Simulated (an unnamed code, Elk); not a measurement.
**Do Elk and the unnamed code agree on LaP (Fm-3m)?**

```xyz
2
Lattice="0.0000 3.0125 3.0125 3.0125 0.0000 3.0125 3.0125 3.0125 0.0000" Properties=species:S:1:pos:R:3 pbc="T T T"
La    0.0000    0.0000    0.0000
P     3.0125    3.0125    3.0125
```

Cell and positions are as listed in the database, not relaxed. Both programs use PBEsol, scalar-relativistic bands, a 8×8×8 mesh for the density and a 16×16×16 mesh for the levels. Elk 11.2.3 with local patches: APW+lo, RKmax 7.5, extra and conduction local orbitals on the fine mesh. The unnamed code: LAPW with a basis error target of 1 meV/atom.

(1) How do the interband spectra along x compare, as means of ε₂ over windows of 3 eV (independent particles; Gaussian lines of σ = 0.15 eV in the unnamed code, Lorentzian lines of half width 0.19 eV in Elk)?

Results:

(1) 

```
window (eV)   Elk  unnamed  unnamed/Elk
     3 to 6  8.83    9.28        1.05
     6 to 9  4.77    4.90        1.03
    9 to 12  1.39    1.29        0.93
   12 to 15  0.83    0.81        0.97
   15 to 18  0.79    0.75        0.96
   18 to 21  1.70    1.80        1.06
   21 to 24  0.77    0.73        0.95
```

Lorentzian tails move some weight between windows, most of all next to a gap or a strong peak.

Known limits: these sums move with the mesh, by several per cent and more for small sheets; Fermi surface not resolved by the mesh.

Wall times with 2 atoms in the input: PBEsol band structure in the unnamed code, 2 min on one thread of Arm Neoverse V1. The times give a sense of scale. The hosts were shared with other jobs. The unnamed code was a development build.
